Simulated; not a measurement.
**K2PdCl4: the band gap up the ladder of functionals**

One table from this session's results is given with a row withheld; the runs are named, their logs left out.

Program: an electronic-structure code. PAW datasets, plane waves. Calculated at 0 K for a non-magnetic cell.

## Starting point

The cell was relaxed beforehand with r2SCAN.

Space group P4/mmm (No. 123), tetragonal; conventional cell a = 7.074 Å, c = 4.090 Å, 29.24 Å³ an atom. Near K stand 8 Cl at 3.24 Å; near Pd stand 4 Cl at 2.32 Å; near Cl stand 1 Pd at 2.32 Å and 4 K at 3.24 Å.

Structure file:

```cif
data_structure
_symmetry_space_group_name_H-M 'P4/mmm'
_symmetry_Int_Tables_number 123
_cell_length_a 7.0740
_cell_length_b 7.0740
_cell_length_c 4.0902
_cell_angle_alpha 90.000
_cell_angle_beta 90.000
_cell_angle_gamma 90.000
_cell_volume 204.68
loop_
_atom_site_label
_atom_site_type_symbol
_atom_site_symmetry_multiplicity
_atom_site_Wyckoff_symbol
_atom_site_fract_x
_atom_site_fract_y
_atom_site_fract_z
_atom_site_occupancy
K1 K 2 e 0.00000 0.50000 0.50000 1
Pd1 Pd 1 a 0.00000 0.00000 0.00000 1
Cl1 Cl 4 j 0.23175 0.23175 0.00000 1
```

Set-up of the first run:

File input.yaml:

```yaml
crystal:
  lattice:
    - [7.0739715691, 0.0, 0.0]
    - [0.0, 7.0739715691, 0.0]
    - [0.0, 0.0, 4.0902283147]
  atoms:
    - { symbol: K, position: [0.0, 0.5, 0.5] }
    - { symbol: K, position: [0.5, 0.0, 0.5] }
    - { symbol: Pd, position: [0.0, 0.0, 0.0] }
    - { symbol: Cl, position: [0.2317535619, 0.2317535619, 0.0] }
    - { symbol: Cl, position: [0.7682464381, 0.2317535619, 0.0] }
    - { symbol: Cl, position: [0.7682464381, 0.7682464381, 0.0] }
    - { symbol: Cl, position: [0.2317535619, 0.7682464381, 0.0] }
kpoints:
  mp_grid: { grid: [4, 4, 6] }
  band_path:
    path:
      - [[0.0, 0.0, 0.0], [7.211884750439e-51, 0.5, 0.0], [0.5, 0.5, 0.0], [0.0, 0.0, 0.0], [0.0, 0.0, 0.5], [7.211884750439e-51, 0.5, 0.5], [0.5, 0.5, 0.5], [0.0, 0.0, 0.5]]
      - [[7.211884750439e-51, 0.5, 0.0], [7.211884750439e-51, 0.5, 0.5]]
      - [[0.5, 0.5, 0.0], [0.5, 0.5, 0.5]]
    npoints: 10
hamiltonian:
  xc: pbe
scf:
  occupations: { method: fermi_dirac, width: 0.02 }
  n_extra_bands: 5
output:
  forces: true
  stress: true
  eigenvalues: true
```

Run with:

```sh
$ dft run input.yaml --threads 2 --pin off --max-ram 29491MiB --backend cpu --events-out ev --progress --plain --runs-dir out
```

Among the steps run: PBE bands along the symmetry lines; Single point with r2SCAN; HSE06 at the same geometry; PBE+SOC; PBE0.

One of the session's tables, all rows but one given; the rest of the session is left out.

| level | gap (eV) |
| --- | --- |
| PBE | ? |
| r2SCAN | 1.72 |
| HSE06 | 3.15 |
| PBE+SOC | 1.39 |
| PBE0 | 3.92 |

**Question.** Estimate the row for PBE.

As computed: gap (eV): 1.44. In the column «gap (eV)» it lies between PBE+SOC (1.39) and r2SCAN (1.72).

Meshes: PBE 4×4×6, r2SCAN 4×4×6, HSE06 2×2×4, PBE+SOC 4×4×6, PBE0 2×2×4

PBE reaches 46 % of the HSE06 value, and r2SCAN 55 %. PBE0 lies 0.77 eV above HSE06, which differs from it by screening the long-range exchange.

Limits of these values: Warnings in the runs' records: stress scf threshold loose, xc potential rough in thin density, stress exchange threshold loose.

Time and hardware: 5 timed runs behind this (inputs of 7 atoms) took 11 to 91 s of wall time each (median 13 s), on 2 threads of AMD EPYC 7R13 (Zen 3), plus one NVIDIA H100 GPU for 3 of the runs. Among them: PBE band structure, 11 s on 2 threads; r2SCAN single point, 11 s on 2 threads; HSE06 single point, 30 s on one NVIDIA H100 GPU, with 2 threads; PBE0 single point, 91 s on one NVIDIA H100 GPU, with 2 threads. This isn't a like-for-like benchmark. The hosts were shared with other jobs. The program was a development build.
